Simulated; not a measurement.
# How far is PAW off for Cu3Pd?

```
Cu Pd
1.0
     3.69700    0.00000    0.00000
     0.00000    3.69700    0.00000
     0.00000    0.00000    3.65900
Cu Pd
3 1
Direct
  0.00000 0.50000 0.50000
  0.50000 0.00000 0.50000
  0.50000 0.50000 0.00000
  0.00000 0.00000 0.00000
```

Atom numbers follow the list: Cu1, Cu2, Cu3, Pd4.

The cell is COD entry 1525112, as deposited and not checked against the literature; nothing was relaxed.

Spin polarisation is left out, and whether a magnetic state lies lower isn't shown here.

Levels of theory: DFT, PBE, PAW with the program's default frozen-core files, scalar-relativistic; DFT, PBE, all-electron PAW with datasets made for the crystal, scalar-relativistic; DFT, PBE, all-electron LAPW, scalar-relativistic.

For PAW: a Γ-centred 11×11×11 k mesh, Fermi–Dirac smearing of 0.05 eV, cutoff 420 eV, no spin polarisation. The crystal-made all-electron datasets (AE datasets) take a cutoff of 300 eV at this cell. LAPW targets a basis error of 1 meV/atom. The runs share mesh, smearing and spin set-up. Plane-wave (PAW) pressures include the program's estimate of the Pulay term.

Stress and pressure are positive in compression.

No spin–orbit coupling: at heavy atoms the gradients can be off by tens of per cent for that reason.

In a metal, gradients converge slowly with the k mesh: the values move by tens of per cent from one mesh to another, at times in sign, so only the comparison on one mesh counts.

Levels count from the Fermi level.

```
                                               quantity     PAW  AE datasets    LAPW
                                         pressure (GPa)    4.71         4.67    4.67
                                        stress xx (GPa)    4.51         4.47    4.47
                                        stress zz (GPa)    5.11         5.07    5.07
                         highest filled level at Z (eV)  -0.452       -0.452  -0.452
                           lowest empty level at Z (eV)   7.000        7.000   7.000
                         highest filled level at X (eV)  -0.402       -0.403  -0.402
                           lowest empty level at X (eV)   6.925        6.925   6.925
                         highest filled level at M (eV)  -1.599       -1.597  -1.598
                           lowest empty level at M (eV)   0.024        0.024   0.024
largest principal field gradient Vzz at Cu1 (10²¹ V/m²)    2.56         2.59       –
largest principal field gradient Vzz at Cu3 (10²¹ V/m²)    2.50         2.53       –
```

PAW's pressure differs from the LAPW value by +0.04 GPa.

Run times: 3 timed runs behind this (inputs of 4 atoms) took 46 s to 3.4 min of wall time each, on one thread of Arm Neoverse V2. Launch command: `dft run input.yaml --threads 1 --pin off --max-ram 4096MiB --backend cpu --events-out ev --progress --plain --runs-dir out`. The hosts were shared, and the program was a development build.
